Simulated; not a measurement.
The system is NiO2.

```
Ni O
1.0
     1.40213    0.80952    6.97429
    -1.40213    0.80952    6.97429
     0.00000   -1.61904    6.97429
Ni O
1 2
Direct
  0.00000 0.00000 0.00000
  0.37879 0.37879 0.37879
  0.62121 0.62121 0.62121
```

The cell comes from a database or a generator and needn't be the stable form of this composition.

Base run:

| Quantity | Value |
| --- | --- |
| Program | unnamed code |
| Functional | PBE |
| Potentials or basis | built-in PAW |
| Cutoff | 420 eV (not typed: the program's choice for these potentials) |
| k mesh | 9 × 9 × 9 |
| Occupations | fermi-dirac, width 0.05 eV |
| Spin | collinear spin, ferromagnetic start |
| Starting moments | [2.0, 0.0, 0.0] μB |
| Fixed moment | 2 μB |

Its results: pressure 9.3 GPa; site moments Ni +1.11; O +0.37 μB; largest force 0.452 eV/Å.

Question: The run is repeated on the same cell with these changes: fixed moment from 2 μB to 0.5 μB; moments at the start from [2.0, 0.0, 0.0] to [0.5, 0.0, 0.0]. What comes out?

Answer: Pressure 2.6 GPa; site moments Ni +0.32; O +0.07 μB; largest force 0.013 eV/Å.

Caveats: the total moment is fixed, so each spin has its own Fermi level; a cell with one magnetic atom can't hold antiferromagnetic order, which such compounds often take; the thresholds are loose for stress.

Of two timed runs behind this (PBE single point; inputs of 3 atoms), the shorter took 5.1 s of wall time and the longer 6.2 s, on 2 threads of Arm Neoverse V2. Launch command: `dft run input.yaml --threads 2 --pin off --max-ram 5632MiB --backend cpu --events-out ev --progress --plain --runs-dir out`. The hosts were shared, so the times are rough. The program was a development build.
